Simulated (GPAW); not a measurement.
# Ni (Fm-3m) in GPAW: notebook, part 2 of 2

GPAW 26.7.0.

### 5 Relaxation of cell and atoms, BLYP+D3(BJ), collinear spin, ferromagnetic start

run.py

```python
from ase import Atoms
from ase.calculators.mixing import SumCalculator
from ase.filters import FrechetCellFilter
from ase.io import write
from ase.optimize import LBFGS
from dftd3.ase import DFTD3
from gpaw import GPAW, PW, setup_paths

setup_paths.insert(0, '.')

atoms = Atoms(['Ni'],
              cell=[[0.0, 1.737572933, 1.737572933],
                    [1.737572933, 0.0, 1.737572933],
                    [1.737572933, 1.737572933, 0.0]],
              scaled_positions=[[0.0, 0.0, 0.0]],
              pbc=True)
atoms.set_initial_magnetic_moments([1.0])

calc = GPAW(mode=PW(600),
            xc='BLYP',
            kpts={'size': (13, 13, 13), 'gamma': True},
            occupations={'name': 'fermi-dirac', 'width': 0.05},
            nbands=17,
            convergence={'density': 1e-05, 'forces': 0.0001},
            eigensolver='davidson',
            maxiter=150,
            txt='gpaw.txt')
atoms.calc = SumCalculator([calc, DFTD3(method='blyp', damping='d3bj')])
opt = LBFGS(FrechetCellFilter(atoms), trajectory='relax.traj', logfile='-')
done = opt.run(fmax=0.02, steps=60)
calc.write('gs.gpw')
write('result.traj', atoms)
print('Converged:', done)
print('Cell:', atoms.cell.cellpar().round(4))
print('Volume:', round(atoms.get_volume(), 4))
print(atoms.get_scaled_positions().round(5))
```

Potentials or basis: PAW data sets generated in the run's folder for this functional, pw.

On the command line:

```console
gpaw-setup -f BLYP Ni
OMP_NUM_THREADS=1 python run.py
```

gpaw.txt:

```text
__  _  _
 | _ |_)|_||  |
 |__||  | ||/\| - 26.7.0

Input parameters:
  mode=PW(ecut=600.0),
  convergence={'density': 1e-05, 'forces': 0.0001},
  eigensolver=Davidson(niter=2),
  kpts=MonkhorstPack(size=(13, 13, 13), gamma=True),
  maxiter=150,
  nbands=17,
  occupations=Occupations(name='fermi-dirac', width=0.05),
  xc=XC(name='BLYP')

Diagonalizing LCAO Hamiltonian
Converting LCAO to pw mode

       Ni

Atoms  # Å, Bohr magnetons
|   | symbol |        x |        y |        z |    initial magnetic moments |
|---|--------|----------|----------|----------|-----------------------------|
| 0 |     Ni | 0.000000 | 0.000000 | 0.000000 | ( 0.0000,  0.0000,  1.0000) |

Unit cell  # Å
| periodic |        x |        y |        z |  lengths |    angles |
[... 520 lines left out ...]
|  5 |  S6  |  1, 0,-1,  1,-1, 0,  1, 0, 0 |
|  6 |  σ   |  1, 0,-1,  0, 1,-1,  0, 0,-1 |
|  7 |  C3  |  1, 0,-1,  0, 0,-1,  0, 1,-1 |
|  8 |  S6  |  1,-1, 0,  1, 0, 0,  1, 0,-1 |
[... 149 lines left out ...]
SCF iterations
|iter     | |      energy | eigst |  dens |force |  magmom |
|---------|-|-------------|-------|-------|------|---------|
|iter:   1| |   -6.266816 |       |       |      |  +0.6232|
|iter:   2| |   -6.266754 | -6.28 | -2.86 |      |  +0.6232|
|iter:   3| |   -6.266664c| -6.22 | -2.95 |      |  +0.6230|
|iter:   4| |   -6.266665c| -6.98 | -3.62 |      |  +0.6231|
|iter:   5| |   -6.266668c| -6.44 | -3.76 |      |  +0.6233|
|iter:   6| |   -6.266668c| -8.17c| -4.53 |      |  +0.6233|
|iter:   7| |   -6.266668c| -9.27c| -4.63 |      |  +0.6234|
|iter:   8| |   -6.266668c|-10.92c| -5.38c|      |  +0.6234|
|iter:   9| |   -6.266668c|-11.31c| -5.50c|-25.40c|  +0.6234|

Converged in 9 steps
Energy contributions relative to reference atoms: (reference = -41377.523449)

Energy contributions:
  Kinetic:          11.924865
  Coulomb:          -9.184106
  Zero:              0.044309
  External:          0.000000
  Xc:               -9.045767
  Entropy:          -0.011939
  Spinorbit:         0.000000
  ----------------------------
  Free energy:      -6.272638
  Extrapolated:     -6.266668
[... 35 lines left out ...]
Stress tensor  # eV/Ang^3
|         x |         y |         z |
|-----------|-----------|-----------|
| -0.106031 | -0.000000 | -0.000000 |
| -0.000000 | -0.106031 | -0.000000 |
| -0.000000 | -0.000000 | -0.106031 |

Forces  # eV/Ang
|       x |        y |       z |
|---------|----------|---------|
| 0.00000 | -0.00000 | 0.00000 |  # Ni   0

# Writing to gs.gpw (mode='')
```

Results:

| Item | Value |
| --- | --- |
| Free energy | -7.3531 eV |
| Relaxed volume | 10.59 Å³/atom |
| Relaxed cell | a = 2.465 Å, b = 2.465 Å, c = 2.465 Å, α = 60.00°, β = 60.00°, γ = 60.00° |
| Space group after relaxing (to 0.05 Å) | Fm-3m (No. 225) |
| Energy gained by relaxing | 0.6 meV/atom |
| Ionic steps | 3 |
| Pressure after relaxing | 0.0 GPa |
| Band gap on the k mesh | none (metal or under the smearing width) |
| Net moment | 0.62 μB per cell |
| Site moments | Ni +0.66 μB |
| Dispersion energy per atom | -1.080 eV |

The path:
```
step  energy change (eV)  largest force (eV/Å)  pressure (GPa)  volume (Å³)
   1              0.0000                0.0000            2.09        10.49
   2             -0.0005                0.0000            0.77        10.55
   3             -0.0006                0.0000            0.01        10.59
```

Final structure:
```
Ni
1.0
     0.00000    1.74298    1.74298
     1.74298    0.00000    1.74298
     1.74298    1.74298    0.00000
Ni
1
Direct
  0.00000 0.00000 0.00000
```

Caveat: each step starts from the last one's moments, so a moment once lost doesn't come back; the stock nickel data set gives pressures a few GPa off other programs; the real-space grid changes only in steps as the cell moves; pairwise dispersion overbinds metals, which lowers pressure and volume.

### 6 Summary

| level | potentials or basis | optimizer | fmax | max steps | eigensolver | gap on the mesh (eV) | pressure (GPa) | moment (μB) | relaxed volume (Å³/atom) |
| --- | --- | --- | --- | --- | --- | --- | --- | --- | --- |
| RPBE+D4 | the program's PAW data sets (release 1.2.1) made for this functional, pw | LBFGS | 0.01 eV/Å | 100 | - | none | 0.0 | 0.64 | 10.65 |
| revPBE+D3(BJ) | the program's PAW data sets (release 1.2.1) made for this functional, pw | FIRE | 0.05 eV/Å | 100 | - | none | 0.7 | 0.63 | - |
| revPBE+D4 | the program's PAW data sets (release 1.2.1) made for this functional, pw | LBFGS | 0.02 eV/Å | 40 | - | none | 0.0 | 0.64 | 10.63 |
| BLYP+D3(BJ) | PAW data sets generated in the run's folder for this functional, pw | LBFGS | 0.02 eV/Å | 60 | davidson | none | 0.0 | 0.62 | 10.59 |

Alike in all rows: task relaxation of cell and atoms; spin collinear, ferromagnetic start; cell relaxed; k mesh 13 × 13 × 13; cutoff (eV) 600; smearing fermi-dirac 0.05 eV.

Caveats: each step starts from the last one's moments, so a moment once lost doesn't come back; the stock nickel data set gives pressures a few GPa off other programs; the real-space grid changes only in steps as the cell moves; pairwise dispersion overbinds metals, which lowers pressure and volume; the relaxation stopped at its first step, so nothing moved (some runs).

Total energies depend on the potentials used, so only differences within one code and one set of settings carry meaning.
